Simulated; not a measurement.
**What a change of settings does to a run on MnB$_{2}$**

The geometry is COD entry 9015638, unchecked; take it as a test cell.

First run: DFT, r2SCAN, PAW with the program's default frozen-core files, scalar-relativistic.

Command: `dft run input.yaml --threads 1 --pin off --max-ram 6144MiB --backend cpu --events-out ev --progress --plain --runs-dir out` The run took about 95 s on 1 thread of a shared machine.

```yaml
crystal:
  lattice:
    - [3.007, 0.0, 0.0]
    - [-1.5035, 2.6041383892, 0.0]
    - [0.0, 0.0, 3.037]
  atoms:
    - { symbol: Mn, position: [0.0, 0.0, 0.0], spin: 4.0 }
    - { symbol: B, position: [0.3333333333, 0.6666666667, 0.5] }
    - { symbol: B, position: [0.6666666667, 0.3333333333, 0.5] }
magnetization:
  spin_polarized: true
kpoints:
  mp_grid: { grid: [13, 13, 11] }
scf:
  occupations: { method: fermi_dirac, width: 0.05 }
hamiltonian:
  xc: r2scan
  pseudopotentials: { kind: paw }
output:
  forces: true
  stress: true
  efg: { contact_densities: true }
  write_density: true
  write_potential: true
  elf: true
  volumetric_format: npy
relax:
  f_tol: 0.005
  max_steps: 80
  cell: {}
```

Result: converged; relaxed volume 7.951 Å³/atom; moment 2.89 μB; 53 SCF iterations in all.

The input is then changed:

```diff
@@ -11,5 +11,5 @@
   spin_polarized: true
 kpoints:
-  mp_grid: { grid: [13, 13, 11] }
+  mp_grid: { grid: [20, 20, 16] }
 scf:
   occupations: { method: fermi_dirac, width: 0.05 }
@@ -21,11 +21,9 @@
   stress: true
   efg: { contact_densities: true }
-  write_density: true
-  write_potential: true
-  elf: true
-  volumetric_format: npy
 relax:
   f_tol: 0.005
   max_steps: 80
   cell: {}
+basis:
+  ecutrho_ratio: 12
```

Problem. Predict the outcome of the changed run.

Solution. It converged; energy at zero smearing +0.4 meV/atom from the first run; relaxed volume 7.939 Å³/atom; moment 2.87 μB; 53 SCF iterations in all.
